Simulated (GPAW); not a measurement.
## NbCo3: changing the Hubbard U on Co d

The structure is cubic, space group Pm-3m (No. 221). Conventional cell: a = 3.614 Å, b = 3.614 Å, c = 3.614 Å, α = 90.00°, β = 90.00°, γ = 90.00°. Nb (site symmetry m-3m) is surrounded by 12 Co at 2.56 Å. Co (site symmetry 4/mmm) is surrounded by 4 Nb at 2.56 Å and 8 Co at 2.56 Å.

The cell comes from a database or a generator and needn't be the stable form of this composition.

Kept alike: task band structure; functional PBEsol; k mesh 7 × 7 × 7; occupations fermi-dirac, width 0.05 eV; collinear spin, ferromagnetic start. Program: GPAW, PAW data sets generated for this functional, cutoff 600 eV. The mesh is that of the run's cell of 4 atoms. No spin-orbit coupling.

| Hubbard U on Co d, U (eV) | pressure (GPa) | largest site moment (μB) |
| --- | --- | --- |
| 1 | -3.73 | 0.77 |
| 2 | -3.17 | 0.84 |
| 3 | -1.31 | 0.94 |
| 4 | 2.70 | 1.11 |
| 6 | 38.50 | 1.96 |
| 8 | 43.94 | 2.00 |

Pressure is positive in compression; the values hold the error of the finite cutoff, so their zero can differ a little from the energy's minimum. For a metal such a mesh leaves the last digits unconverged. How U acts hangs on the program's projectors. The runs hold the magnetic state that their start led to, which needn't be the lowest. Site moments count inside each atom's sphere or projector.

The pressure rises from -3.73 to 43.94 GPa between 1 and 8 eV. Its step between 4 and 6 is the steepest for its width, which can mark a change of electronic state. The largest site moment rises from 0.77 to 2.00 μB between 1 and 8 eV. U favours whole occupations of the shell, which as a rule raises the local moment. Its step between 4 and 6 is the steepest for its width, which can mark a change of electronic state.

Timing: 6 timed runs behind this (PBEsol+U band structure; inputs of 4 atoms) needed 4.7 to 8.7 min of wall time each (median 5.1 min), on one thread of Arm Neoverse V1. The hosts were shared with other jobs.
